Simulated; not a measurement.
# CsH: how the free axis answers a strain

CsH, Pm-3m, a = 3.854 Å. This isn't the usual stable structure of the compound. The program: PBE, PAW, 420 eV, Γ-centred 6×6×6 mesh on 2 atoms, Gaussian smearing 0.02 eV; no spin polarisation. Series: biaxial strain in the a-b plane, c and atoms relaxed; x is the strain in per cent. y is the change of c in per cent of 3.854 Å.

```
x (%) y (%)
 -4.5      ?
 -3.0  -0.17
 -1.5  -0.09
  0.0   0.00
  1.5   0.17
  3.0   0.31
  4.5   0.61
```

**Question.** Fit y = c1 x + c2 x² to the other rows, say what c1 measures, and predict the missing y.

**Answer.** Least squares on the rows shown. y = 0.08482 x + 0.01042 x². With no stress along c, c1 = −2C12/C11 = 0.085. The free axis grows with the strained one, which is unusual. With a term in x³ added, the coefficient of x becomes 0.07552, 11 % less, which shows how far this figure hangs on the form. At x = -4.5 the fit asked for gives -0.17 %. The run gave -0.21 %, so the fit is 0.04 % too high, within twice the rms miss on the fitted rows (0.02 %). The parabola turns at x = -4.1, between the two outer rows, which can neither show nor exclude a turn there.

Run times: 14 of the runs behind this (inputs of 2 atoms) needed 0.56 to 4.6 s of wall time each (median 2.4 s), on one thread (processor not recorded). Of these: PBE single point, 0.56 s; PBE cell relaxation (6 runs), 3.3 to 4.6 s each. Each time covers all that its run computed. The program was a development build.
